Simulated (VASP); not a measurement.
# SiO₂: density of states

SiO₂, P3_121 (no. 152), 9 atoms in the cell. LDA; PAW potentials Si, O (LDA set).

What the run is for: density of states.

## Input

INCAR.step1:
```
SYSTEM = SiO2
ALGO = Normal
EDIFF = 1E-6
EFERMI = MIDGAP
ENCUT = 640
GGA = CA
GGA_COMPAT = .FALSE.
ISMEAR = 0
KPAR = 8
LASPH = .TRUE.
LCHARG = .TRUE.
LREAL = .FALSE.
LWAVE = .FALSE.
NBANDS = 54
NELM = 120
PREC = Accurate
SIGMA = 0.03
```

INCAR.step2, as INCAR.step1 but for:
```
- ISMEAR = 0
- LCHARG = .TRUE.
- SIGMA = 0.03
+ EMAX = 11.6596
+ EMIN = -13.3404
+ ICHARG = 11
+ ISMEAR = -5
+ LCHARG = .FALSE.
+ LORBIT = 11
+ NEDOS = 4001
```

KPOINTS.step1:
```
k-points
0
Gamma
  5 5 4
```

KPOINTS.step2:
```
Automatic mesh
0
Gamma
  15 15 12
  0 0 0
```

POSCAR:
```
SiO2
1.0
    4.9149661767      0.0000000000      0.0000000000
   -2.4574830884      4.2564855678      0.0000000000
    0.0000000000      0.0000000000      5.4313011400
Si O
3 6
Direct
    0.4689114100      0.0000000000      0.3333333333
    0.0000000000      0.4689114100      0.6666666667
    0.5310885900      0.5310885900      0.0000000000
    0.8558288200      0.5866057100      0.8817756867
    0.7307768900      0.1441711800      0.5484423533
    0.4133942900      0.2692231100      0.2151090200
    0.1441711800      0.7307768900      0.4515576467
    0.5866057100      0.8558288200      0.1182243133
    0.2692231100      0.4133942900      0.7848909800
```

Commands (each step's output is kept before the next begins):
```
cat potpaw_LDA.64/Si/POTCAR potpaw_LDA.64/O/POTCAR > POTCAR
cp INCAR.step1 INCAR
cp KPOINTS.step1 KPOINTS
mpirun -np 8 vasp_std > vasp.out
cp INCAR.step2 INCAR
cp KPOINTS.step2 KPOINTS
mpirun -np 8 vasp_std > vasp.out
```

## Result

- Gap on the mesh (eV): 5.710
- Fermi level (eV): 3.665

VASP 6.6.1 took 119 s on 8 cores (Intel Xeon 6975P-C (Granite Rapids)), a shared host.
